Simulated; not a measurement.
PdCl2 (Pnnm) from a database of computed structures, relaxed with r2SCAN+rVV10, was run in a plane-wave code under altered settings. All numbers are computed, without spin polarisation but where a row says otherwise.

```yaml
crystal:
  lattice:
    - [3.67963, 0.00000, 0.09738]
    - [0.00000, 3.37445, 0.00000]
    - [-0.28694, 0.00000, 10.83875]
  atoms:
    - { symbol: Pd, position: [0.00000, 0.50000, 0.00000] }
    - { symbol: Pd, position: [0.50000, 0.00000, 0.50000] }
    - { symbol: Cl, position: [0.33124, 0.50000, 0.36545] }
    - { symbol: Cl, position: [0.66876, 0.50000, 0.63455] }
    - { symbol: Cl, position: [0.16877, 0.00000, 0.86545] }
    - { symbol: Cl, position: [0.83123, 0.00000, 0.13455] }
```

The base run's other keys:
```yaml
kpoints:
  mp_grid: { grid: [4, 4, 2] }
hamiltonian:
  xc: hse06
scf:
  occupations: { method: fixed }
  n_extra_bands: 5
```

It takes 23 iterations with 2639 plane waves at 420 eV and 18 k points, and leaves a mean stress of +1.11 GPa. The gap over this mesh is 2.331 eV. It ran on 4 threads of Arm Neoverse N1, on a shared host.

Outcomes, with energy and stress as changes against the base:
```csv
setting,outcome,ΔF (meV/atom),Δ mean stress (GPa),gap on the mesh (eV),iterations,wall time
"PBE hybrid, exx coeff 0.4, omega 0.1 1/Å",converged,–,-1.0,3.982,25,70 s
scf.occupations: cold 0.001,converged,0.0,0.0,2.331,23,61 s
```
A dash marks a value that wasn't obtained or can't be compared. Stress is positive in compression. The base took 62 s. The base's mesh is coarse for a hybrid, so its own values aren't converged.

- PBE hybrid, exx coeff 0.4, omega 0.1 1/Å. That is 40 % exact exchange, screened with ω = 0.1 1/Å, against HSE06's 25 % screened at 0.208 1/Å. The mean stress moves by -1.0 GPa and the gap on the mesh by +1.651 eV (to 3.982). Totals of different functionals aren't comparable. The program warns that on this mesh the truncation of the exchange isn't bounded, so part of the change can be an error of the mesh.

Within 1 meV an atom, 0.1 GPa and 0.005 eV of the base stay: scf.occupations: cold 0.001.

Spin-orbit coupling is left out.

The stress of a hybrid is loosely converged in these runs.

The meshes of the hybrids are coarse, so their gaps aren't converged to the digits shown.
